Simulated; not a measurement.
**Epitaxial strain in SiNi$_{2}$: moduli and critical thickness**

Theory: DFT r2SCAN, scalar-relativistic, plane waves, PAW. Run with 500 eV cutoff, 12×12×8 k-mesh, Gaussian smearing of 0.10 eV, no spin polarisation.

Reference structure (relaxed):

```
CELL_PARAMETERS angstrom
3.86955 0.00000 0.00000
-1.93477 3.35112 0.00000
0.00000 0.00000 4.92681
ATOMIC_POSITIONS crystal
Si 0.33333 0.66667 0.75000
Si 0.66667 0.33333 0.25000
Ni 0.00000 0.00000 0.00000
Ni 0.00000 0.00000 0.50000
Ni 0.33333 0.66667 0.25000
Ni 0.66667 0.33333 0.75000
```

The a-b plane is strained alike in both directions, as on a substrate, while c and the atoms relax within the symmetry that the strain leaves. Stress is positive in compression; energies are free energies at the smearing used, per atom. In a metal the modulus and the response of c depend on the k mesh and the smearing, and in simple metals such as Al they can be off by tens of per cent.

| strain (%) | c (Å) | σ in plane (GPa) | ΔE (meV/atom) |
| --- | --- | --- | --- |
| -6.0 | 5.2157 | 37.81 | 140.65 |
| -4.0 | 5.1013 | 23.53 | 59.82 |
| -2.0 | 5.0029 | 11.11 | 14.42 |
| +0.0 | 4.9268 | 0.02 | 0.00 |
| +2.0 | 4.8676 | -9.55 | 13.09 |
| +4.0 | 4.8197 | -17.50 | 49.86 |
| +6.0 | 4.7805 | -23.90 | 106.51 |

Question: Get the biaxial modulus twice, from the stresses and from the energies of the innermost pair.

Answer: From stress: M = −Δσ/Δε = (11.11 − (-9.55)) / 0.040 = 516 GPa. Two in-plane directions each store σε/2, so the energy density is Mε²: M = (mean ΔE)/(V ε²) = 13.75 meV / (10.648 Å³ × 0.020²) × 0.16022 GPa Å³/meV = 517 GPa. The two agree.

Question: How well does Mε², with M from the stresses, predict the outermost points?

Answer: 123.5 meV predicted against 140.6 computed at -6.0 %; 123.5 meV predicted against 106.5 computed at +6.0 %. Compression costs more than stretching, the usual sign of bonds that stiffen as they shorten.

Question: How does c respond, and up to what thickness can a film with 1 % or 2 % misfit stay coherent on a thick substrate?

Answer: c answers with ε_c = −0.69 ε. In an isotropic solid that ratio is 2ν/(1 − ν), so ν = r/(2 + r) = 0.26. A film of thickness h stores Mε²h per area, 51.6 mJ/m² per nm at 1 %. The Matthews–Blakeslee balance for pure edge misfit dislocations, h = b/(8πf(1 + ν)) × (ln(h/b) + 1), with b taken as the in-plane vector a = 3.87 Å, solved by iteration, gives 4.1 nm at f = 1 % and 1.4 nm at 2 %. This is an isotropic estimate in which the moduli cancel; the real Burgers vector, glide system, anisotropy and slow kinetics can shift it by a factor of a few, mostly upward.

Hexagonal SiNi₂ is stiff in the plane, with a biaxial modulus of 516 GPa, because c makes up for only part of the change in area. Biaxial compression therefore also reduces the volume, and it works against Ni–Si bonds of mixed d–p character and the short-range repulsion between filled shells. That repulsion rises steeply as atoms approach, so the stress grows faster in compression than in tension.

The c axis shows the same asymmetry, lengthening more readily than it shortens. A probable reason is the Ni chains along c, whose spacing is half of c and already close to that in nickel metal, so that further contraction is costly. The value of 0.26 is best read as an effective ratio for this loading, not as a Poisson ratio of the hexagonal crystal.

Bulk Ni₂Si is orthorhombic at ambient temperature, and cells held to hexagonal symmetry can't show whether a strained film would distort towards that phase before it forms dislocations.

Wall-clock times with 6 atoms in the input, where recorded: r2SCAN single point, 52 s on one thread of Arm Neoverse V2; r2SCAN cell relaxation (6 runs), 71 s to 2.5 min each on one thread of Intel Xeon Platinum 8488C (Sapphire Rapids). Launch command: `dft run input.yaml --threads 1 --pin off --max-ram 2560MiB --backend cpu --events-out ev --progress --plain --runs-dir out`. This isn't a like-for-like benchmark. The hosts were shared, and the program was a development build.
